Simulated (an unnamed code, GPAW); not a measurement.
# SrCd2As2 with GLLB-SC from a Python script

These are simulated results from GPAW 26.7.0, not measurements. The cell began as a database structure and was relaxed with r2SCAN in plane waves (unnamed code). It may be hypothetical. All runs are without spin polarisation.

Space group P-3m1 (No. 164), trigonal; a = 4.478 Å, c = 7.448 Å in the conventional setting, 25.87 Å³ an atom. Sr is surrounded by 6 As at 3.19 Å; Cd is surrounded by 4 As at 2.73–2.84 Å; As is surrounded by 4 Cd at 2.73–2.84 Å and 3 Sr at 3.19 Å.

GLLB-SC is a model potential. Its fundamental gap is the Kohn-Sham gap plus a derivative discontinuity, which the script evaluates at the band edges among the listed k points. Its total energy isn't variational and serves nothing here.

The script, run.py:

```python
import json
from ase import Atoms
from gpaw import GPAW, PW, FermiDirac

atoms = Atoms(['Sr', 'Cd', 'Cd', 'As', 'As'],
              cell=[[4.47782727, 0.0, 0.0], [-2.23891363, 3.87791217, 0.0], [0.0, 0.0, 7.44828947]],
              scaled_positions=[[0.0, 0.0, 0.0], [0.333333333, 0.666666667, 0.631934515], [0.666666667, 0.333333333, 0.368065485], [0.666666667, 0.333333333, 0.748820004], [0.333333333, 0.666666667, 0.251179996]],
              pbc=True)
calc = GPAW(mode=PW(400), xc='GLLBSC', kpts={'size': (6, 6, 2), 'gamma': True},
            occupations=FermiDirac(0.02), maxiter=100, legacy_gpaw=True, txt='gpaw.txt')
atoms.calc = calc
res = {'energy': atoms.get_potential_energy(force_consistent=True)}
res['electrons'] = calc.get_number_of_electrons()
res['k'] = calc.get_ibz_k_points().tolist()
res['levels'] = [calc.get_eigenvalues(kpt=i).tolist() for i in range(len(res['k']))]
points = [[0.0, 0.0, 0.0], [0.5, 0.0, 0.0], [0.333333, 0.333333, 0.0], [0.0, 0.0, 0.5], [0.5, 0.0, 0.5], [0.333333, 0.333333, 0.5]]
bands = calc.fixed_density(kpts=points, symmetry='off', nbands=round(res['electrons']) // 2 + 6, convergence={'bands': -2}, txt='bands.txt')
res['points'] = [bands.get_eigenvalues(kpt=i).tolist() for i in range(len(points))]
homo, lumo = bands.get_homo_lumo()
potential = calc.hamiltonian.xc.response.calculate_discontinuity_potential(homo, lumo)
res['discontinuity'] = bands.hamiltonian.xc.response.calculate_discontinuity(potential)
json.dump(res, open('results.json', 'w'))
print('free energy (eV):', round(res['energy'], 5))
```

Command: `python run.py`.

The log gpaw.txt, trimmed of paths, versions and times, then the last line on the terminal. An iter line gives the energy in eV and the logarithms of the changes of orbitals (plane waves alone) and density (c: converged):

```
___ ___ ___ _ _ _
 |   |   |_  | | | |

 | | | | | . | | | |

 |__ |  _|___|_____|  26.7.0
 |___|_|

Input parameters:
  kpts: {gamma: True,
         size: (6, 6, 2)}
  maxiter: 100
  mode: {ecut: 400.0,
         name: pw}
  occupations: {fixmagmom: False,
                name: fermi-dirac,
                width: 0.02}
  xc: GLLBSC

System changes: positions, numbers, cell, pbc, initial_charges, initial_magmoms

Initialize ...

species:
  Sr:
    name:    Strontium
    Z:       38.0
    valence: 10
    core:    28
    charge:  0.0  # [|e|]
    compensation charges:
      type: gauss
      rc: 0.40  # [Å]
      lmax: 2
    cutoffs:
      filter: 2.39  # [Å]
      core: 1.82  # [Å]
    projectors
    | kind |    occ | energy [eV] | rcut [Å] |

    |------|--------|-------------|----------|

    |   4s |  2.000 |     -40.757 |    1.291 |

    |   5s |  2.000 |      -5.012 |    1.291 |

    |   4p |  6.000 |     -22.709 |    1.291 |

    |    p |        |       4.502 |    1.291 |

    |    d |        |       0.000 |    1.254 |

    Using partial waves for Sr as LCAO basis

  Cd:
    name:    Cadmium
    Z:       48.0
    valence: 12
    core:    36
    charge:  0.0  # [|e|]
    compensation charges:
      type: gauss
      rc: 0.38  # [Å]
      lmax: 2
    cutoffs:
      filter: 2.12  # [Å]
      core: 2.62  # [Å]
    projectors
    | kind |    occ | energy [eV] | rcut [Å] |

    |------|--------|-------------|----------|

    |   5s |  2.000 |      -8.047 |    1.191 |

    |   5p |  0.000 |      -3.235 |    1.228 |

    |   4d | 10.000 |     -14.478 |    1.164 |

    |    s |        |      19.165 |    1.191 |

    |    p |        |      23.976 |    1.228 |

    |    d |        |      12.733 |    1.164 |

    Using partial waves for Cd as LCAO basis

  As:
    name:    Arsenic
    Z:       33.0
    valence: 5
    core:    28
    charge:  0.0  # [|e|]
    compensation charges:
      type: gauss
      rc: 0.33  # [Å]
      lmax: 2
    cutoffs:
      filter: 1.87  # [Å]
      core: 2.96  # [Å]
    projectors
    | kind |    occ | energy [eV] | rcut [Å] |

    |------|--------|-------------|----------|

    |   4s |  2.000 |     -16.478 |    1.058 |

    |   4p |  3.000 |      -7.456 |    1.058 |

    |    s |        |      10.734 |    1.058 |

    |    p |        |      19.755 |    1.058 |

    |    d |        |       0.000 |    1.058 |

    Using partial waves for As as LCAO basis

Reference energy: -513565.584711  # eV

Spin-paired calculation

Convergence criteria:
 Maximum [total energy] change in last 3 cyles: 0.0005 eV / valence electron
 Maximum integral of absolute [dens]ity change: 0.0001 electrons / valence electron
 Maximum integral of absolute [eigenst]ate change: 4e-08 eV^2 / valence electron
 Maximum number of scf [iter]ations: 100
 (Square brackets indicate name in SCF output, whereas a 'c' in
 the SCF output indicates the quantity has converged.)

Symmetries present (total): 2

  ( 1  0  0)  (-1  0  0)
  ( 0  1  0)  ( 0 -1  0)
  ( 0  0  1)  ( 0  0 -1)

72 k-points: 6 x 6 x 2 Monkhorst-Pack grid + [1/12,1/12,1/4]
40 k-points in the irreducible part of the Brillouin zone
       k-points in crystal coordinates                weights
   0:     0.00000000    0.00000000    0.00000000          1/72
   1:     0.00000000    0.00000000    0.50000000          1/72
   2:     0.00000000    0.16666667    0.00000000          2/72
   3:     0.00000000    0.16666667    0.50000000          2/72
   4:     0.00000000    0.33333333    0.00000000          2/72
   5:     0.00000000    0.33333333    0.50000000          2/72
   6:     0.00000000    0.50000000    0.00000000          1/72
   7:     0.00000000    0.50000000    0.50000000          1/72
   8:     0.16666667   -0.33333333    0.00000000          2/72
   9:     0.16666667   -0.33333333    0.50000000          2/72
          ...
  39:     0.50000000    0.50000000    0.50000000          1/72

Wave functions: Plane wave expansion
  Cutoff energy: 400.000 eV
  Number of coefficients (min, max): 2324, 2377
  Pulay-stress correction: 0.000000 eV/Ang^3 (de/decut=0.000000)
  Using FFTW library
  ScaLapack parameters: grid=1x1, blocksize=None
  Wavefunction extrapolation:
    Improved wavefunction reuse through dual PAW basis

Occupation numbers: Fermi-Dirac:
  width: 0.0200  # eV

Eigensolver
   Davidson(niter=2)

Densities:
  Coarse grid: 21*21*35 grid
  Fine grid: 42*42*70 grid
  Total Charge: 0.000000

Density mixing:
  Method: separate
  Backend: msr1
  Linear mixing parameter: 0.05
  old densities: 10
  Width of damping distribution: 1.1
  Damping of long wavelength oscillations: 20

Hamiltonian:
  XC and Coulomb potentials evaluated on a 42*42*70 grid
  Using the GLLBSC Exchange-Correlation functional
  External potential:
    NoExternalPotential

XC parameters: GLLBSC functional being used consists of
  -----------------------------------------------------------------------
  | Weight | Module     | Description                                   |

  -----------------------------------------------------------------------
  |  1.000 | SCREENING  | GGA_X_PBE_SOL with 2 nearest neighbor stencil |

  |  1.000 | RESPONSE   | eps=0.0500 eV                                 |

  |  1.000 | XC         | GGA_C_PBE_SOL with 2 nearest neighbor stencil |

  -----------------------------------------------------------------------

Total number of cores used: 1

Number of atoms: 5
Number of atomic orbitals: 31
Number of bands in calculation: 31
Number of valence electrons: 44
Bands to converge: occupied

... initialized

Initializing position-dependent things.

Density initialized from atomic densities
Creating initial wave functions:
  31 bands from LCAO basis set
Positions:
   0 Sr     0.000000    0.000000    0.000000    ( 0.0000,  0.0000,  0.0000)
   1 Cd     0.000000    2.585275    4.706831    ( 0.0000,  0.0000,  0.0000)
   2 Cd     2.238914    1.292637    2.741458    ( 0.0000,  0.0000,  0.0000)
   3 As     2.238914    1.292637    5.577428    ( 0.0000,  0.0000,  0.0000)
   4 As     0.000000    2.585275    1.870861    ( 0.0000,  0.0000,  0.0000)

Unit cell:
           periodic     x           y           z      points  spacing
  1. axis:    yes    4.477827    0.000000    0.000000    21     0.1847
  2. axis:    yes   -2.238914    3.877912    0.000000    21     0.1847
  3. axis:    yes    0.000000    0.000000    7.448289    35     0.2128

  Lengths:   4.477827   4.477827   7.448289
  Angles:   90.000000  90.000000 120.000000

Effective grid spacing dv^(1/3) = 0.2031

iter:   1   -19.050618
iter:   2   -19.116179   -0.84  -1.18
iter:   3   -17.335143   -1.24  -1.09
iter:   4   -17.254959   -2.02  -1.24
iter:   5   -17.219051   -2.01  -1.26
iter:   6   -17.424142   -2.46  -1.65
iter:   7   -17.214667   -3.00  -2.23
iter:   8   -17.287210   -3.24  -2.15
iter:   9   -17.368629   -3.57  -2.12
iter:  10   -17.385986   -4.32  -2.78
iter:  11   -17.385117c  -5.12  -3.51
iter:  12   -17.381523c  -5.87  -3.85
iter:  13   -17.380259c  -6.32  -4.00
iter:  14   -17.381193c  -7.11  -4.27c
iter:  15   -17.380353c  -7.71c -4.62c

Converged after 15 iterations.

Energy contributions relative to reference atoms: (reference = -513565.584711)

Kinetic:       +130.801215
Potential:     -116.696442
External:        +0.000000
XC:             -31.901912
Entropy (-ST):   -0.000000
Local:           +0.416786
SIC:             +0.000000
--------------------------
Free energy:    -17.380353
Extrapolated:   -17.380353

GLLBSC response reference energy: 5.16442 eV (from HOMO)

Showing only first 2 kpts
 Kpt  Band  Eigenvalues  Occupancy
  0    20      5.16483    2.00000
  0    21      5.16483    2.00000
  0    22      5.69196    0.00001
  0    23      5.88880    0.00000

  1    20      4.57671    2.00000
  1    21      4.57671    2.00000
  1    22      5.83317    0.00000
  1    23      6.89026    0.00000

Fermi level: 5.43532

Gap: 0.527 eV
Transition (v -> c):
  (s=0, k=0, n=21, [0.00, 0.00, 0.00]) -> (s=0, k=0, n=22, [0.00, 0.00, 0.00])
No difference between direct/indirect transitions

free energy (eV): -17.38035
```

The gap in the log is over the mesh alone; results.json adds the listed points. GLLB-SC gives a gap of 0.76 eV (0.527 eV Kohn-Sham over the listed points plus 0.230 eV discontinuity). On the same cell, plane-wave PBE (unnamed code, 6×6×4 k points and the special points) gives a gap of 0.18 eV and r2SCAN a gap of 0.67 eV; on shared hosts these took about 8.3 and 20 core-seconds on the 5-atom cell. Semilocal gaps usually lie below measured ones.

The runs are scalar-relativistic, without spin-orbit coupling.
